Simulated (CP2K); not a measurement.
## CuCl2 under changes of volume

One of the cells (46.505 Å³/atom); the others are scaled copies at fixed shape and fractional positions:

```xyz
3
Lattice="7.5649 0.0000 0.0000 4.8764 5.7834 0.0000 -6.2206 -2.8917 3.1889" Properties=species:S:1:pos:R:3 pbc="T T T"
Cu    0.0000    0.0000    0.0000
Cl   -0.6721    1.4458    1.5944
Cl    0.6721   -1.4458    1.5944
```

Measurements of this composition are mostly on another form, of space group No. 12.

- Program: CP2K 2026.2
- Functional: PBE
- Potentials or basis: POTENTIAL_UZH Cu GTH-PBE-q11, Cl GTH-PBE-q7; TZVP-MOLOPT-PBE-GTH basis
- Density cutoff: 6123 eV
- k mesh: 8 × 8 × 8
- Occupations: fermi-dirac, width 0.05 eV
- Spin: no spin polarisation

```tsv
volume (Å³/atom)	energy over the lowest point (meV/atom)	pressure (GPa)
43.714	25.48	2.3
44.644	13.89	1.7
45.574	5.83	1.1
46.505	1.99	0.6
47.435	0.00	0.1
48.365	?	?
49.295	3.26	-0.6
```

Problem. What does the run at 48.365 Å³/atom give?

Solution. Energy over the lowest point 0.52 meV/atom; pressure -0.3 GPa.

Worked out: A Birch-Murnaghan fit of order 3 (a polynomial in V^(-2/3)) to the other rows has its minimum at 47.60 Å³/atom with B0 = V·E''(V) = 19.1 GPa (rough, since the energies scatter) at fixed shape and positions, which overstates the stiffness. It gives 0.77 meV/atom at 48.365 Å³/atom, against the run's 0.52, and -dE/dV = -0.3 GPa, against -0.3.

Energies are extrapolated to zero smearing.

Caveats: the basis of atomic orbitals isn't converged, which shifts pressures, moduli and gaps; an odd number of electrons without spin polarisation forces a metal; a magnetic or distorted state may lie lower; the run has no spin polarisation.

Time and hardware: 7 timed runs behind this (PBE single point; inputs of 3 atoms) took 54 s to 1.7 min of wall time each (median 86 s), on one thread of Intel Xeon Platinum 8488C (Sapphire Rapids). Launch command: `OMP_NUM_THREADS=1 cp2k.psmp -i cucl2_eos.inp -o cucl2_eos.out`. The hosts were shared with other jobs.
